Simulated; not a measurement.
Epitaxial strain in BAsO4: moduli and critical thickness

Level of theory: DFT LDA, scalar-relativistic, plane waves, PAW. (420 eV cutoff, 6×6×4 k-mesh, Gaussian smearing of 0.02 eV, no spin polarisation)

Reference structure (relaxed):

```
B As O
1.0
     4.43860    0.00000    0.00000
     0.00000    4.43860    0.00000
     0.00000    0.00000    6.74172
B As O
2 2 8
Direct
  0.00000 0.50000 0.25000
  0.50000 0.00000 0.75000
  0.00000 0.00000 0.00000
  0.50000 0.50000 0.50000
  0.16318 0.27724 0.13278
  0.77724 0.33682 0.36722
  0.83682 0.72276 0.13278
  0.22276 0.66318 0.36722
  0.66318 0.77724 0.63278
  0.27724 0.83682 0.86722
  0.33682 0.22276 0.63278
  0.72276 0.16318 0.86722
```

The a-b plane is strained alike in both directions, as on a substrate, while c and the atoms relax within the symmetry that the strain leaves. Stress is positive in compression; energies are free energies at the smearing used, per atom.

```csv
strain (%),c (Å),σ in plane (GPa),ΔE (meV/atom)
-3.0,6.9161,1.90,3.95
-2.0,6.8567,1.27,1.73
-1.0,6.7985,0.64,0.47
+0.0,6.7417,0.01,0.00
+1.0,6.6866,-0.64,0.47
+2.0,6.6294,-1.29,1.77
+3.0,6.5747,-1.94,4.00
```

**Question.** Get the biaxial modulus twice, from the stresses and from the energies of the innermost pair.

**Answer.** From stress: M = −Δσ/Δε = (0.64 − (-0.64)) / 0.020 = 64 GPa. Two in-plane directions each store σε/2, so the energy density is Mε²: M = (mean ΔE)/(V ε²) = 0.47 meV / (11.068 Å³ × 0.010²) × 0.16022 GPa Å³/meV = 67 GPa. The two differ by 5 %: energies of a few meV carry noise.

**Question.** How well does Mε², with M from the stresses, predict the outermost points?

**Answer.** 4.0 meV predicted against 4.0 computed at -3.0 %; 4.0 meV predicted against 4.0 computed at +3.0 %. The departures hold terms beyond second order and the noise of the energies.

**Question.** How does c respond, and up to what thickness can a film with 1 % or 2 % misfit stay coherent on a thick substrate?

**Answer.** c answers with ε_c = −0.83 ε. In an isotropic solid that ratio is 2ν/(1 − ν), so ν = r/(2 + r) = 0.29. A film of thickness h stores Mε²h per area, 6.4 mJ/m² per nm at 1 %. The Matthews–Blakeslee balance for pure edge misfit dislocations, h = b/(8πf(1 + ν)) × (ln(h/b) + 1), with b taken as the in-plane vector a = 4.44 Å, solved by iteration, gives 4.5 nm at f = 1 % and 1.5 nm at 2 %. This is an isotropic estimate in which the moduli cancel; the real Burgers vector, glide system, anisotropy and slow kinetics can shift it by a factor of a few, mostly upward.

Time and hardware: 14 of the runs behind this (inputs of 12 atoms) took 22 s to 7.7 min of wall time each (median 3.5 min), on one thread of Arm Neoverse N1 or Arm Neoverse V1. Of these: LDA single point, 22 s; LDA cell relaxation (6 runs), 4.1 to 7.7 min each. Launch command: `dft run input.yaml --threads 1 --pin off --max-ram 2560MiB --backend cpu --events-out ev --progress --plain --runs-dir out`. Each time covers all that its run computed. The hosts were shared with other jobs. The program was a development build.
